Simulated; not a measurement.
Crystal: Si.

```xyz
1
Lattice="-1.6322 1.6888 1.1667 1.7308 -1.6933 1.2937 1.6246 1.6857 -1.1723" Properties=species:S:1:pos:R:3 pbc="T T T"
Si    0.0000    0.0000    0.0000
```

This isn't the form of Si at room conditions, which is diamond.

The cell isn't the ideal one: cell sheared at random, sigma 0.06, atoms nudged by 0.01 Å.

| Quantity | Value |
| --- | --- |
| Program | unnamed code |
| Task | relaxation of cell and atoms |
| Functional | PBE0 |
| Potentials or basis | built-in PAW |
| Cutoff | 420 eV (not typed: the program's choice for these potentials) |
| k mesh | 7 × 7 × 6 |
| Occupations | fermi-dirac, width 0.05 eV |
| Spin | no spin polarisation |

At the start: volume 13.91 Å³/atom.

Where does the relaxation end?

It ends after 11 steps and the volume is 14.32 Å³/atom (+3.0 %); space group P-1 (No. 2, to 0.05 Å).

Step by step:
```
step  energy change (eV)  largest force (eV/Å)  volume (Å³)
   1              0.0000                0.0000        13.91
   2             -0.0459                0.0000        14.04
   3             -0.0583                0.0000        14.18
   4             -0.0626                0.0000        14.38
   5             -0.0637                0.0000        14.36
   6             -0.0637                0.0000        14.33
   7             -0.0637                0.0000        14.32
   8             -0.0637                0.0000        14.32
   9             -0.0640                0.0000        14.32
  10             -0.0640                0.0000        14.32
  11             -0.0640                0.0000        14.32
```

Final structure:
```
Si
1.0
    -1.60315    1.69340    1.18783
     1.79094   -1.66321    1.39418
     1.56690    1.62919   -1.14530
Si
1
Direct
  0.00000 0.00000 0.00000
```

Caveat: the k mesh is coarse (spacing up to 0.45 Å⁻¹), so the values aren't converged, least of all with exact exchange; the plane-wave basis is chosen anew once the cell has moved, so the energies of steps on either side of that aren't comparable; the PAW data sets come from PBE, with cores solved anew for the run's functional, which leaves a small shift of forces and pressure.

Cost: the PBE0 cell relaxation behind this needed 2.7 min of wall time on one NVIDIA H100 GPU, with 2 threads of AMD EPYC 7R13 (Zen 3). The host was shared with other jobs. The program was a development build.
